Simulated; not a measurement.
# Al14SbPt8: the cost of one run

Method: DFT PBE, scalar-relativistic, plane waves, PAW.

2 further runs of the same task are left out: 2 set aside as unsound or not needed.

**1. The structure to begin with**

The structure is cubic, space group Fm-3m (No. 225). Conventional cell: a = 5.946 Å, b = 5.946 Å, c = 5.946 Å, α = 90.00°, β = 90.00°, γ = 90.00°. Al (site symmetry -43m) has 4 Pt at 2.57 Å as nearest neighbours. Pt (site symmetry m-3m) is surrounded by 8 Al at 2.57 Å.

As a file:

```cif
data_structure
_symmetry_space_group_name_H-M 'Fm-3m'
_symmetry_Int_Tables_number 225
_cell_length_a 5.9464
_cell_length_b 5.9464
_cell_length_c 5.9464
_cell_angle_alpha 90.000
_cell_angle_beta 90.000
_cell_angle_gamma 90.000
_cell_volume 210.26
loop_
_atom_site_label
_atom_site_type_symbol
_atom_site_symmetry_multiplicity
_atom_site_Wyckoff_symbol
_atom_site_fract_x
_atom_site_fract_y
_atom_site_fract_z
_atom_site_occupancy
Al1 Al 8 c 0.25000 0.75000 0.75000 1
Pt1 Pt 4 a 0.00000 0.00000 0.00000 1
```

This cell was relaxed beforehand with the same method: volume 17.52 Å³/atom, gap on the mesh none (metal).

**2. Relaxing the first end**

The supercell's rows are 0 -2 2; 0 0 2; -2 0 2 in vectors of the relaxed cell. Atom 1 is the Sb that will move.

The input, input.yaml:

```yaml
crystal:
  lattice:
    - [0.0, 5.9464082444, -5.9464082444]
    - [5.9464082444, 5.9464082444, 0.0]
    - [5.9464082444, 0.0, -5.9464082444]
  atoms:
    - { symbol: Sb, position: [0.375, 0.375, 0.375] }
    - { symbol: Al, position: [0.375, 0.875, 0.375] }
    - { symbol: Al, position: [0.875, 0.375, 0.375] }
    - { symbol: Al, position: [0.875, 0.875, 0.375] }
    - { symbol: Al, position: [0.375, 0.375, 0.875] }
    - { symbol: Al, position: [0.375, 0.875, 0.875] }
    - { symbol: Al, position: [0.875, 0.375, 0.875] }
    - { symbol: Al, position: [0.875, 0.875, 0.875] }
    - { symbol: Al, position: [0.125, 0.125, 0.125] }
    - { symbol: Al, position: [0.625, 0.125, 0.125] }
    - { symbol: Al, position: [0.625, 0.625, 0.125] }
    - { symbol: Al, position: [0.125, 0.125, 0.625] }
    - { symbol: Al, position: [0.125, 0.625, 0.625] }
    - { symbol: Al, position: [0.625, 0.125, 0.625] }
    - { symbol: Al, position: [0.625, 0.625, 0.625] }
    - { symbol: Pt, position: [0.0, 0.0, 0.5] }
    - { symbol: Pt, position: [0.0, 0.5, 0.5] }
    - { symbol: Pt, position: [0.5, 0.0, 0.5] }
    - { symbol: Pt, position: [0.5, 0.5, 0.5] }
    - { symbol: Pt, position: [0.0, 0.0, 1.0] }
    - { symbol: Pt, position: [0.0, 0.5, 1.0] }
    - { symbol: Pt, position: [0.5, 0.0, 1.0] }
    - { symbol: Pt, position: [0.5, 0.5, 1.0] }
basis:
  ecutwfc: 420
  xc_grid: 2
kpoints:
  mp_grid: { grid: [3, 3, 3], shift: [0.0, 0.0, 0.0] }
hamiltonian:
  xc: pbe
scf:
  occupations: { method: gaussian, width: 0.1 }
output:
  forces: true
  stress: false
  eigenvalues: true
  write_density: true
  write_potential: true
  elf: true
  volumetric_format: npy
relax:
  adjacent_minimum: "off"
  f_tol: 0.02
  max_steps: 60
```

On the command line:

```console
$ dft run input.yaml --threads 4 --pin off --max-ram 8192MiB --backend cpu --events-out ev --progress --plain --runs-dir out
```

What time and memory should one allow on 4 threads of Arm Neoverse V2, shared host?

About 62 s, with a peak of 1.4 GiB.
